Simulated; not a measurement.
**Run times of several calculations on BP with a P vacancy**

BP with a P vacancy, cell charge +3. Cell: 53 atoms, space group F-43m, a = 9.614 Å, b = 9.614 Å, c = 9.614 Å, α = 60.00°, β = 60.00°, γ = 60.00°.

All runs are DFT with the program on 1 thread of Arm Neoverse V1 (aarch64; 8 cores open to the job, memory cap 3.0 GiB, no GPU), a shared host.

Question: Rank the runs by wall time, shortest first.
A. relaxation of the ions, PBE, 420 eV, 3×3×3 k-points, smearing 0.01 eV
B. single point, PBE, 420 eV, 3×3×3 k-points, smearing 0.01 eV
C. single point at relaxed positions, r2SCAN, 500 eV, 3×3×3 k-points, smearing 0.01 eV

Answer: B (91 s, 1.1 GiB), C (2.9 min, 2.2 GiB), A (6.5 min, 1.2 GiB).
